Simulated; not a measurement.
Gradients around a point defect in BAs with Se replacing As

Defect: Se replacing As, cell charge +1, 54 atoms; a supercell of BAs (zinc blende type, F-43m) built from a structure deposited in the COD, with the ions relaxed around the defect (PBE).

Space group F-43m (No. 216); a = 14.3310 Å.

| site | Wyckoff | site symmetry | x | y | z |
| --- | --- | --- | --- | --- | --- |
| B1 | 16e | .3m | 0.4150 | 0.0850 | 0.4150 |
| B3 | 24g | 2.mm | 0.7500 | 0.0840 | 0.7500 |
| B5 | 48h | ..m | 0.7504 | 0.9168 | 0.5832 |
| B14 | 4d | -43m | 0.7500 | 0.7500 | 0.7500 |
| B18 | 16e | .3m | 0.0833 | 0.5833 | 0.9167 |
| Se | 4a | -43m | 0.5000 | 0.0000 | 0.5000 |
| As29 | 48h | ..m | 0.6672 | 0.9991 | 0.6672 |
| As32 | 16e | .3m | 0.8333 | 0.8333 | 0.6667 |
| As36 | 16e | .3m | 0.1665 | 0.6665 | 0.8335 |
| As42 | 24f | 2.mm | 0.0000 | 0.6664 | 0.0000 |

One atom of each set is listed; the run and its k-mesh use a cell of 54 atoms with edges of 10.13, 10.13, 10.13 Å.

Computed with an electronic-structure code: DFT, PBE, plane waves and PAW, scalar-relativistic, 420 eV cutoff, Γ-centred 2×2×2 k-points, Fermi–Dirac smearing 0.01 eV, cell charge +1.

C_Q = eQV_zz/h, which is 24.18 MHz for Q = 1 b and V_zz = 10²¹ V/m²; η = (V_xx − V_yy)/V_zz.

Moments used: Q(11B) = 40.59 mb; Q(75As) = 311.0 mb. A dash for C_Q marks nuclei without such a moment.

(1) List the sites by distance from the defect with their parameters.

Answers

(1) The run is not spin-polarised.

| site | atoms alike | distance (Å) | to the next image (Å) | V_zz (10²¹ V/m²) | η | C_Q (MHz) |
| --- | --- | --- | --- | --- | --- | --- |
| Se | 1 | 0.00 | 10.13 | 0.00 | – | – |
| B1 | 4 | 2.11 | 8.50 | 1.33 | 0.00 | 1.31 |
| As29 | 12 | 3.39 | 6.75 | 2.73 | 0.18 | 20.5 |
| B5 | 12 | 3.97 | 7.06 | -0.070 | 0.66 | -0.069 |
| As42 | 6 | 4.78 | 7.55 | -0.40 | 0.82 | -3.03 |
| B3 | 6 | 5.21 | 5.21 | 0.13 | 0.97 | 0.128 |
| As32 | 4 | 5.85 | 5.85 | -0.38 | 0.00 | -2.87 |
| As36 | 4 | 5.85 | 5.85 | -0.42 | 0.00 | -3.18 |
| B14 | 1 | 6.21 | 6.21 | 0.00 | – | 0 |
| B18 | 4 | 6.21 | 6.21 | 0.017 | 0.00 | 0.016 |

In the pure host every site is cubic and has no gradient, so all of these come from the defect and its images; values under about 0.05 can also be noise of the relaxation.

The impurity has 4 B at 2.11 Å.

The defect repeats with the cell of 54 atoms, so it feels its images. B3, As32, As36, B14 and B18 lie about as near to a second image as to the first, so V_zz and η there (zeros too) aren't those beside a lone defect. The relaxation keeps the site symmetry -43m of the start, so the impurity can't leave its site; a start off the site could end lower. A uniform background compensates the cell's charge. Where η is near 1 the sign of V_zz means little.

The relaxation (4 steps) took 3.7 min of wall time (3.7 min of CPU time) and 1.8 GiB at its peak, on 1 thread of Arm Neoverse V2 (aarch64; 8 cores open to the job, memory cap 3.0 GiB, no GPU), a shared host with a load of 0.8 a core.
